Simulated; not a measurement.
The geometry is COD entry 4030785, unchecked; take it as a test cell. The listed cell was then made from it by scaling, straining or moving an atom.

RbLaS₂: DFT, LDA, all-electron PAW with datasets made for the crystal, scalar-relativistic. What sets it apart from a plain run of this crystal: volume scaled by 1.04.

Command: `dft run input.yaml --threads 1 --pin off --max-ram 4096MiB --backend cpu --events-out ev --progress --plain --runs-dir out` The run took 12 s on 1 thread of Intel(R) Xeon(R) 6975P-C (Granite Rapids) (shared host), peak memory 0.78 GiB.

```yaml
crystal:
  lattice:
    - [2.1762674667, 1.2564686077, 7.743911666]
    - [-2.1762674667, 1.2564686077, 7.743911666]
    - [0.0, -2.5129372154, 7.743911666]
  atoms:
    - { symbol: Rb, position: [0.0, 0.0, 0.0] }
    - { symbol: La, position: [0.5, 0.5, 0.5] }
    - { symbol: S, position: [0.2337, 0.2337, 0.2337] }
    - { symbol: S, position: [0.7663, 0.7663, 0.7663] }
kpoints:
  mp_grid: { grid: [7, 7, 7] }
scf:
  occupations: { method: fermi_dirac, width: 0.01 }
hamiltonian:
  xc: lda
  pseudopotentials: { kind: all_electron, datasets: crystal }
output:
  forces: true
  stress: true
  eigenvalues: true
  efg: { contact_densities: true }
```

Output (standing set-up lines are left out):

```
basis.fft_grid_basis auto: the FFT boxes are laid along the combinations [[1, 0, -1], [0, 1, -1], [0, 0, 1]] of the cell's own vectors, 4.353, 4.353 and 8.141 Å long. The dense box has 24×24×45 points. Along the cell's own vectors, as sized, it would have 45×45×45, 3.52 times as many. Of the 12 symmetry operations that the crystal satisfies within crystal.symmetry.tolerance (time reversal apart; of a slab, those that keep its plane) the dense box along the cell's own vectors carries 12, and the one as laid loses 8 of those. basis.fft_grid_basis: typed keeps the cell's own vectors: state it where this run's energies or levels are differenced outside the engine with another run's, or held beside a run that keeps those vectors.
Crystal: 4 atoms, lattice volume = 127.050 Å³
Basis set: ecut = 240 eV, 1087 PW (Γ), FFT grids on a1−a3, a2−a3, a3
iter 1 solved again at ethr=1.34e-2 eV; its pass at ethr=1.00e-1 eV (dr2=4.29e0 eV) is discarded
SCF iter   1: F=—  HF=-333629.708514 eV  |F-HF|=—  |Δ(HF+E_count)|=         —  Δρ=3.30e-2  dr2=3.79e0  ethr=1.34e-2  ⟨swp⟩=4.8  Hψ=4899  notcnv=0
preconditioner: auto → Resta (q_TF=auto, 2.168 Å⁻¹)  ε∞=3.9  [insulator: Δε(μ)=3.440 eV  Ē_g=10.315 eV  σ=0.010 eV  W_gap=1.00  n_scr=28 (ndim 8)  ℏωp=17.4 eV  f_vac=0.000  D(μ)=0.00/eV (n_scr^D=0)  ε∞_Penn≈3.9]
SCF iter   2: F=—  HF=-333628.730781 eV  |F-HF|=—  |Δ(HF+E_count)|=   9.78e-1  Δρ=1.39e-2  dr2=6.74e-1  ethr=1.18e-2  ⟨swp⟩=3.4  Hψ=2108  notcnv=0  defer=4
SCF iter   3: F=—  HF=-333628.564976 eV  |F-HF|=—  |Δ(HF+E_count)|=   1.66e-1  Δρ=6.00e-3  dr2=7.05e-2  ethr=2.11e-3  ⟨swp⟩=6.7  Hψ=2843  notcnv=0  defer=54
iter 4 solved again at ethr=2.02e-5 eV; its pass at ethr=2.20e-4 eV (dr2=6.47e-3 eV) is discarded
SCF iter   4: F=—  HF=-333628.554672 eV  |F-HF|=—  |Δ(HF+E_count)|=   1.03e-2  Δρ=1.77e-3  dr2=6.24e-3  ethr=2.02e-5  ⟨swp⟩=4.8  Hψ=5125  notcnv=0  defer=116
SCF iter   5: F=—  HF=-333628.554155 eV  |F-HF|=—  |Δ(HF+E_count)|=   5.16e-4  Δρ=4.98e-4  dr2=5.59e-4  ethr=1.95e-5  ⟨swp⟩=4.5  Hψ=2291  notcnv=0  defer=123
SCF iter   6: F=—  HF=-333628.554308 eV  |F-HF|=—  |Δ(HF+E_count)|=   1.53e-4  Δρ=2.02e-4  dr2=6.86e-5  ethr=1.75e-6  ⟨swp⟩=6.2  Hψ=2974  notcnv=0  defer=101
SCF iter   7: F=—  HF=-333628.554316 eV  |F-HF|=—  |Δ(HF+E_count)|=   7.90e-6  Δρ=8.32e-5  dr2=1.42e-5  ethr=2.14e-7  ⟨swp⟩=5.3  Hψ=2780  notcnv=0  defer=55
SCF iter   8: F=—  HF=-333628.554321 eV  |F-HF|=—  |Δ(HF+E_count)|=   5.40e-6  Δρ=2.95e-5  dr2=1.59e-6  ethr=4.44e-8  ⟨swp⟩=4.4  Hψ=2260  notcnv=0  defer=32
SCF iter   9: F=—  HF=-333628.554321 eV  |F-HF|=—  |Δ(HF+E_count)|=   2.01e-8  Δρ=6.75e-6  dr2=1.44e-7  ethr=4.96e-9  ⟨swp⟩=4.4  Hψ=2234  notcnv=0  defer=22
SCF iter  10: F=-333628.554321 eV  HF=-333628.554321 eV  |F-HF|=1.86e-9  |Δ(HF+E_count)|=   2.55e-8  Δρ=2.14e-6  dr2=1.00e-8  ethr=4.51e-10  ⟨swp⟩=4.5  Hψ=2091  notcnv=0  defer=20
SCF 1 converged in 10 iterations: F = -333628.554322 eV  dr2 = 1.00e-8
  Residual-converged pass: ⟨swp⟩=5.0  Hψ=3271  notcnv=0  max |occ|·‖R‖ = 6.6e-6 eV (tolerance 6.7e-6 eV)  dr2=9.54e-9  dr2_onsite=3.05e-9  max |Δocc| = 0.0e0
  greatest PAW one-centre occupation: 0.971 electrons in one spin orbital (limit 2), on the Rb atom at site 0 (counted from 0), in its partial waves of l = 0
SCF converged after 10 iterations
Free energy (F): -333628.554322 eV
Harris-Foulkes:  -333628.554322 eV  (|F-HF|=1.86e-9)
Internal energy: -333628.554322 eV  (E = F + TS)
E sigma→0 (E₀):  -333628.554322 eV
Past the cutoff: the bands carry plane waves up to 1.75 times it, of which those up to 1.5 times it add -0.000091 eV an atom, each by itself; the spheres take 0.000059 eV an atom off the energy for waves past 1.75 times it
By the cutoff:   a pressure is off by up to 0.004 GPa (1.2 times the spheres' own share and the shells' term, over an atom's volume, and 0.004 GPa: a bound that held against runs at twice the plane waves)
Past the cutoffs: a stress includes 0.0003 GPa for waves and charges beyond them, in addition to the slope of what the spheres take
In the spheres:  the bands' charges fall short by 4.6e-7 e at most (sound up to 1e-3)
Fermi energy:    7.454210 eV
--- Per-component energies (eV) ---
  The terms above E_closure are by the made datasets' own strengths, without shells solved beside the bands.
--- Forces (eV/Å), atoms counted from 1 ---
  atom   1  Rb     0.00000000     0.00000000     0.00000000
  atom   2  La    -0.00000000     0.00000000     0.00000000
  atom   3  S      0.00000000     0.00000000    -0.42099648
  atom   4  S      0.00000000    -0.00000000     0.42099648
  max |Σ_I F_I| component: 2.62e-31 eV/Å
--- Stress (GPa, compression-positive) ---
       -4.360972       0.000000       0.000000
        0.000000      -4.360972       0.000000
        0.000000       0.000000      -4.343169
  P = ⅓ Tr σ = -4.3550 GPa (-43.550 kbar)
--- PAW observables at the nuclei: V_zz in 10²¹ V/m², potentials from the cell's mean, atoms counted from 1 ---
  atom   1  Rb V_zz =    -4.004124   η = 0.0000   by run symmetry: allowed
            electrostatic potential = -5302.232227 V   contact ρ = 360389.395833 e/Å³
  atom   2  La V_zz =    +5.973880   η = 0.0000   by run symmetry: allowed
            electrostatic potential = -9865.708267 V   contact ρ = 2237947.950261 e/Å³
  atom   3  S  V_zz =    +0.450564   η = 0.0000   by run symmetry: allowed
            electrostatic potential = -1630.453549 V   contact ρ = 19620.716766 e/Å³
  atom   4  S  V_zz =    +0.450564   η = 0.0000   by run symmetry: allowed
            electrostatic potential = -1630.453549 V   contact ρ = 19620.716766 e/Å³
--- Band table (eV; the first three rows and the last of 44) ---
  k-point 0: bands = ["-24.9084", "-19.2078", "-8.8098", "-8.4243", "-8.4243", "-4.2560", "-3.9997", "-3.2227", "-3.2227", "-2.7803", "4.1237", "4.9206", "4.9206", "6.0280", "6.2090", "6.2090", "9.5648", "9.5952"]
  k-point 1: bands = ["-24.9036", "-19.2038", "-8.7759", "-8.5351", "-8.4411", "-4.1570", "-3.9963", "-3.2418", "-3.2379", "-2.8678", "4.3307", "4.9032", "5.0001", "5.7059", "6.0765", "6.0974", "9.3742", "9.6938"]
  k-point 2: bands = ["-24.8927", "-19.1946", "-8.7781", "-8.6805", "-8.4785", "-4.1336", "-3.8781", "-3.2719", "-3.2434", "-3.0233", "4.5826", "4.8438", "5.1379", "5.2405", "5.9292", "6.0419", "9.2006", "9.6372"]
  k-point 43: bands = ["-24.9036", "-19.2038", "-8.7731", "-8.5355", "-8.4411", "-4.3608", "-3.7226", "-3.2379", "-3.1965", "-2.9874", "4.5885", "4.6998", "5.0261", "5.7566", "5.8636", "6.0491", "9.2490", "9.6895"]
```
